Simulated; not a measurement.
HgS under changes of volume

One of the cells (25.047 Å³/atom); the others are scaled copies at fixed shape and fractional positions:

```
Hg S
1.0
     0.00000    2.92585    2.92585
     2.92585    0.00000    2.92585
     2.92585    2.92585    0.00000
Hg S
1 1
Direct
  0.00000 0.00000 0.00000
  0.75000 0.75000 0.75000
```

Measurements of this composition are mostly on another form, of space group No. 152.

| Item | Value |
| --- | --- |
| Program | unnamed code |
| Functional | revPBE0 |
| Potentials or basis | built-in PAW |
| Cutoff | 420 eV (not typed: the program's choice for these potentials) |
| k mesh | 4 × 4 × 4 |
| Occupations | fermi-dirac, width 0.05 eV |
| Spin | no spin polarisation |

```tsv
volume (Å³/atom)	energy over the lowest point (meV/atom)	pressure (GPa)	gap on the mesh (eV)
23.544	73.38	8.8	1.32
24.045	48.80	6.9	1.29
24.546	29.85	5.2	1.25
25.047	?	?	?
25.548	6.72	2.3	1.18
26.049	1.58	1.0	1.15
26.550	0.00	-0.1	1.11
```

Question: What does the run at 25.047 Å³/atom give?

Answer: Energy over the lowest point 16.04 meV/atom; pressure 3.7 GPa; gap on the mesh 1.22 eV.

Worked out: A Birch-Murnaghan fit of order 3 (a polynomial in V^(-2/3)) to the other rows has its minimum at 26.52 Å³/atom with B0 = V·E''(V) = 56 GPa and B' = 4.7. It gives 16.02 meV/atom at 25.047 Å³/atom, against the run's 16.04, and -dE/dV = 3.7 GPa, against 3.7. A straight line through the other rows of the gap, of slope -1.75 eV per unit of ln V (its deformation potential), gives 1.22 eV, against the run's 1.22.

Energies are extrapolated to zero smearing.

Caveats: all runs use coarse meshes; spin-orbit coupling is left out, which moves the levels of the heavy elements; the PAW data sets come from PBE, with cores solved anew for the run's functional, which leaves a small shift of forces and pressure; the thresholds are loose for stress.

Cost: 7 timed runs behind this (revPBE0 single point; inputs of 2 atoms) took 8.4 to 9.4 s of wall time each (median 8.9 s), on 2 threads of AMD EPYC 7B13 (Zen 3). Launch command: `dft run input.yaml --threads 2 --pin off --max-ram 5632MiB --backend cpu --events-out ev --progress --plain --runs-dir out`. The hosts were shared, so the times are rough. The program was a development build.
